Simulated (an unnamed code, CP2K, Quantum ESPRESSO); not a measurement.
Fitting the LDA energy curve of TiNi

```cif
data_structure
_symmetry_space_group_name_H-M 'P 1'
_symmetry_Int_Tables_number 1
_cell_length_a 2.9881
_cell_length_b 2.9881
_cell_length_c 2.9881
_cell_angle_alpha 90.000
_cell_angle_beta 90.000
_cell_angle_gamma 90.000
_cell_volume 26.68
loop_
_atom_site_label
_atom_site_type_symbol
_atom_site_fract_x
_atom_site_fract_y
_atom_site_fract_z
_atom_site_occupancy
Ni1 Ni 0.00000 0.00000 0.00000 1
Ti1 Ti 0.50000 0.50000 0.50000 1
```

The cell comes from a database or a generator and needn't be the stable form of this composition.

The cell was scaled at fixed shape and fractions and run with CP2K, GTH_POTENTIALS Ni GTH-PADE-q18, Ti GTH-PADE-q12; TZVP-MOLOPT-SR-GTH basis; LDA, k mesh 9 × 9 × 9 on the cell of 2 atoms, fermi-dirac occupations of 0.1 eV, collinear spin, ferromagnetic start, no spin-orbit coupling. Energies are those that the program minimises, any entropy of the smearing included. For a metal such a mesh isn't converged to the digits shown. The magnetic state is the one that the start led to, which needn't be the lowest.

```csv
V (Å³/atom),energy over the lowest row (meV/atom)
12.5392,0.00
12.8060,?
13.0727,7.55
13.3395,20.27
13.6063,38.13
13.8731,60.59
14.1399,87.16
```

Q: Fit the third-order Birch-Murnaghan form, give V0, B0 and B′, and predict the energy left open.

A: With y = (V0/V)^(2/3), E = E0 + (9 V0 B0/16) [(y - 1)³ B′ + (y - 1)² (6 - 4y)]. Least squares through the rows shown give V0 = 12.6491 Å³/atom, E0 = -0.59 meV, B0 = 194.8 GPa (1 eV/Å³ = 160.218 GPa) and B′ = 4.29, with a largest miss of 0.01 meV. At V = 12.8060 the form with these constants gives 0.57 meV; the run gave 0.57 meV an atom. Other set-ups at this level, from all their volumes (Å³/atom, GPa): unnamed code, all-electron LAPW, scalar-relativistic: V0 12.670, B0 190.4; Quantum ESPRESSO, GBRV 1.5 LDA: V0 12.684, B0 189.3.

The fit puts the LDA minimum at 12.6491 Å³/atom, well below the volume measured for the B2 phase of TiNi. The all-electron result of 12.670 Å³/atom is almost as small, so the contraction comes mainly from LDA overbinding rather than from the pseudopotentials. The stiffness reflects metallic cohesion with strong Ti-Ni d hybridisation: compression raises the kinetic energy and core overlap steeply, while expansion weakens the d overlap, giving the softer outer branch and a positive B′. Too short an equilibrium distance also tends to make the bulk modulus too high.

The predicted energy of 0.57 meV is a sound interpolation, but so close to the minimum it tests V0 and the curvature far more than B′. Only one fitted volume lies on the compressed side, so B′ rests largely on the expanded branch. Uniform scaling also cannot reveal the shear and shuffle instabilities that drive the martensitic transformation of B2 TiNi, so a smooth minimum with a large B0 doesn't establish mechanical or dynamical stability.

Wall-clock times with 2 atoms in the input: LDA equation of state in the unnamed code, 50 s on 2 threads of Intel Xeon 6975P-C (Granite Rapids). The times give a sense of scale. The hosts were shared with other jobs. The unnamed code was a development build. The version of Quantum ESPRESSO was 7.5.
